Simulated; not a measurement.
PbSe with Cs replacing Pb, one structure, two calculations

Cell: a supercell of PbSe (rock salt type, Fm-3m) built from an entry of the Crystallography Open Database (COD), with the ions relaxed around the defect (PBE).

Space group Fm-3m (No. 225); a = 18.3639 Å.

| site | Wyckoff | site symmetry | x | y | z |
| --- | --- | --- | --- | --- | --- |
| Cs | 4a | m-3m | 0.0000 | 0.0000 | 0.0000 |
| Pb2 | 48h | m.m2 | 0.1663 | 0.1663 | 0.0000 |
| Pb5 | 32f | .3m | 0.3337 | 0.1663 | 0.1663 |
| Pb15 | 24e | 4m.m | 0.5000 | 0.5000 | 0.3361 |
| Se28 | 32f | .3m | 0.1670 | 0.1670 | 0.1670 |
| Se30 | 24e | 4m.m | 0.5000 | 0.5000 | 0.1778 |
| Se32 | 48i | m.m2 | 0.5000 | 0.3324 | 0.3324 |
| Se41 | 4b | m-3m | 0.5000 | 0.5000 | 0.5000 |

One atom of each set is listed; the run and its k-mesh use a cell of 54 atoms with edges of 12.99, 12.99, 12.99 Å.

First run. The numbers come from a DFT calculation (PBE, plane waves and PAW, scalar-relativistic, 420 eV cutoff, Γ-centred 2×2×2 k-points, Fermi–Dirac smearing 0.01 eV, cell charge -1).

```json
{"site": "Cs", "V_zz (10²¹ V/m²)": "0.00", "η": "–"}
{"site": "Pb2", "V_zz (10²¹ V/m²)": "1.92", "η": "0.99"}
{"site": "Pb5", "V_zz (10²¹ V/m²)": "0.13", "η": "0.00"}
{"site": "Pb15", "V_zz (10²¹ V/m²)": "-14.70", "η": "0.00"}
{"site": "Se28", "V_zz (10²¹ V/m²)": "0.24", "η": "0.00"}
{"site": "Se30", "V_zz (10²¹ V/m²)": "-9.70", "η": "0.00"}
{"site": "Se32", "V_zz (10²¹ V/m²)": "-1.46", "η": "0.28"}
```

Second run. The same atoms and settings, except that the functional is r2SCAN and the cutoff is 500 eV.

(1) What does the second run give?

Answers

(1) 

```
site    V_zz     η  change of V_zz
  Cs    0.00     –            0.00
 Pb2    2.15  0.86           +0.23
 Pb5   0.096  0.00           -0.04
Pb15  -15.34  0.00           -0.64
Se28    0.23  0.00           -0.01
Se30   -9.62  0.00           +0.08
Se32   -1.43  0.43           +0.03
```

The largest change of V_zz is on Pb15, from -14.70 to -15.34. In per cent, |V_zz| changes by +4 to +12 on Pb, -1 on Se (all sites that start above 0.5). Where |V_zz| stays above 0.1, η moves most on Se32, from 0.28 to 0.43. Other sites without a gradient aren't listed.

The defect repeats with the cell of 54 atoms, so it feels its images: sites between two images don't show the values beside a lone defect, and zeros or small values of η there can come from the images' arrangement. The relaxation keeps the site symmetry m-3m of the start, so the impurity can't leave its site; a start off the site could end lower. A uniform background compensates the cell's charge. Spin–orbit coupling is left out, which by the program's warning shifts gradients at and beside heavy atoms such as Pb by some per cent, and by up to a factor of two.
For the first run: With a gap of 0.5 eV on this mesh, small gradients can still move by 0.1 × 10²¹ V/m² or more as the k-mesh gets denser.
For the second run: With a gap of 0.7 eV on this mesh, small gradients can still move by 0.1 × 10²¹ V/m² or more as the k-mesh gets denser.

Of two timed runs behind this (inputs of 54 atoms), the shorter took 3.2 min of wall time and the longer 5.2 min, on 4 threads of Arm Neoverse V1. Launch command: `dft run input.yaml --threads 4 --pin off --max-ram 10240MiB --backend cpu --events-out ev --progress --plain --runs-dir out`. The hosts were shared, and the program was a development build.
